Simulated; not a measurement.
The cell is an 8-atom cell of TlInTe₂ started from a crystallographic database; cell and atoms were relaxed with r2SCAN+rVV10. Space group I4/mcm (No. 140), tetragonal; conventional cell a = 8.523 Å, c = 7.222 Å, 32.79 Å³ an atom. Around Tl lie 2 Tl at 3.61 Å and 8 Te at 3.61 Å; around In lie 4 Te at 2.83 Å; around Te lie 2 In at 2.83 Å and 4 Tl at 3.61 Å.

```
Tl In Te
1.0
    -4.26140    4.26140    3.61110
     4.26140   -4.26140    3.61110
     4.26140    4.26140   -3.61110
Tl In Te
2 2 4
Direct
  0.25000 0.25000 0.00000
  0.75000 0.75000 0.00000
  0.75000 0.25000 0.50000
  0.25000 0.75000 0.50000
  0.68031 0.18031 0.86062
  0.18031 0.31969 0.50000
  0.31969 0.81969 0.13938
  0.81969 0.68031 0.50000
```

3 runs of a PAW code on this cell differ in the functional (and in the settings that go with it). Levels are in eV from each run's valence top; v1 is the last filled band, c1 the first empty one.

Run A, mean stress +0.9 GPa (compression positive):
```tsv
point	v2	v1	c1	c2
Γ	-0.73	-0.72	2.16	2.81
X	-1.05	-0.75	1.43	1.89
M	-0.60	0.00	1.00	1.65
Z	-0.61	-0.04	0.92	2.04
```

Run B, mean stress +0.6 GPa (compression positive):
```tsv
point	v2	v1	c1	c2
Γ	-0.86	-0.79	2.39	3.23
X	-1.17	-0.83	1.70	2.06
M	-0.74	0.00	1.09	1.98
Z	-0.74	-0.04	1.05	2.35
```

Run C, mean stress +0.5 GPa (compression positive):
```tsv
point	v2	v1	c1	c2
Γ	-0.90	-0.80	3.02	3.93
X	-1.20	-0.86	2.32	2.67
M	-0.76	0.00	1.68	2.62
Z	-0.77	-0.04	1.63	2.95
```

Problem. Match the runs to r2SCAN, HSE06, PBE0.

Solution. A is r2SCAN, B is HSE06, C is PBE0. In order of the gap: r2SCAN 0.73, HSE06 0.93, PBE0 1.51 eV.

Calculated for a static, non-magnetic cell.

Spin-orbit coupling is left out; in compounds of Pb, Bi, Tl or Hg it can lower a gap by up to about 1 eV, split its edges or invert the bands.

The program warns that its thresholds are loose for a hybrid's stress.

Timing: 6 timed runs behind this (inputs of 8 atoms) took 21 s to 2.2 min of wall time each (median 50 s), on 2 threads of AMD EPYC 7R13 (Zen 3), plus one NVIDIA H100 GPU for 2 of the runs. Of these: PBE band structure, 21 s on 2 threads; r2SCAN single point, 26 s on 2 threads; r2SCAN+rVV10 relaxation, 73 s on 2 threads; HSE06 single point, 2.1 min on one NVIDIA H100 GPU, with 2 threads; PBE0 single point, 2.2 min on one NVIDIA H100 GPU, with 2 threads. Each time covers all that its run computed. The hosts were shared with other jobs. The program was a development build.
